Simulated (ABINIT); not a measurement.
Wanted: the native input for an ABINIT 10.8.3 (patched build) run.

* Task: equation of state
* Functional: RPBE
* Potentials or basis: JTH PAW PBE v2.0
* Cutoff: 408 eV
* k mesh: 8 × 8 × 8
* Occupations: fermi-dirac, width 0.05 eV
* Spin: no spin polarisation
* Fine-grid cutoff: 816.342 eV
* Exchange and correlation inside the PAW spheres: full angular mesh (pawxcdev 0, this build's default; the released program takes 1)

SnAs:

```xyz
2
Lattice="0.0000 2.8405 2.8405 2.8405 0.0000 2.8405 2.8405 2.8405 0.0000" Properties=species:S:1:pos:R:3 pbc="T T T"
Sn    0.0000    0.0000    0.0000
As    2.8405    2.8405    2.8405
```

The input as run:

run.abi

```
ndtset 7
getwfk -1
scalecart1 3*0.9795861087
scalecart2 3*0.9864848297
scalecart3 3*0.9932883884
scalecart4 3*1.0000000000
scalecart5 3*1.0066227096
scalecart6 3*1.0131594038
scalecart7 3*1.0196128224

pp_dirpath "./"
pseudos "Sn.GGA_PBE-JTH.xml, As.GGA_PBE-JTH.xml"

acell 3*1.0 Angstrom
rprim
     0.0000000000     2.8405000000     2.8405000000
     2.8405000000     0.0000000000     2.8405000000
     2.8405000000     2.8405000000     0.0000000000
ntypat 2
znucl 50 33
natom 2
typat 1 2
xred
     0.0000000000     0.0000000000     0.0000000000
     0.5000000000     0.5000000000     0.5000000000

ecut 15.0
pawecutdg 30.0

kptopt 1
ngkpt 8 8 8
nshiftk 1
shiftk 0.0 0.0 0.0

ixc 15

nband 19
occopt 3
tsmear 0.05 eV

nstep 100
tolvrs 1.0e-9

iomode 3
prtwf 1
prtden 0
prteig 0
prtebands 0
enunit 2
```

Potentials or basis: JTH PAW PBE v2.0.

Run with:

```bash
$ abinit run.abi > log 2>&1
```

It gave:

- Equilibrium volume: 25.18 Å³/atom (rough: see the caveat)
- Bulk modulus: 57 GPa (rough)

Caveat: the cutoff is too short for stress, so the log's stress isn't used; pressures at fixed basis lie under the slope of the energies; the minimum lies near or beyond the end of the volumes run; the PAW data sets were made with another functional, which shifts forces and pressure a little.

Wall time 91 s on 1 thread of Arm Neoverse V2, on a shared host, peak memory 0.14 GiB.
